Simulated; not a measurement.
# Hf2S: strain energy, fitted

Hf2S, P6_3/mmc, a = 3.388 Å, c = 11.805 Å. The structure is a Materials Project entry; whether it is the stable form wasn't checked. The program: PBE, PAW, 420 eV, Γ-centred 12×12×4 mesh on 6 atoms, Gaussian smearing 0.10 eV; no spin polarisation. Series: biaxial strain in the a-b plane, c and atoms relaxed; x is the strain in per cent. y is the free energy over the unstrained cell, V0 = 19.560 Å³/atom.

| x (%) | y (meV/atom) |
| --- | --- |
| -4.5 | 58.59 |
| -3.0 | 24.95 |
| -1.5 | 5.99 |
| 0.0 | 0.00 |
| 1.5 | 5.97 |
| 3.0 | 23.27 |
| 4.5 | ? |

Question: Fit y = c2 x² + c3 x³ to the other rows, turn c2 into a modulus, and predict the missing energy.

Answer: Least squares on the rows shown. y = 2.6982 x² − 0.041439 x³. In eV per unit strain² c2 is 26.98; M is the biaxial modulus (E = M V0 ε²): 26.98 × 160.2 / (19.560) = 221 GPa. At x = 4.5 the fit asked for gives 50.86 meV/atom. The run gave 51.12 meV/atom, so the fit is 0.26 meV/atom too low, within twice the rms miss on the fitted rows (0.24 meV/atom).

Spin–orbit coupling is left out, which can shift energies with elements as heavy as these.

Wall-clock times with 6 atoms in the input, where recorded: PBE single point, 28 s; PBE cell relaxation (6 runs), 2.9 to 4.2 min each. They ran on one thread of AMD EPYC 7R43 (Zen 3). Each time covers all that its run computed. The hosts were shared with other jobs. The program was a development build.
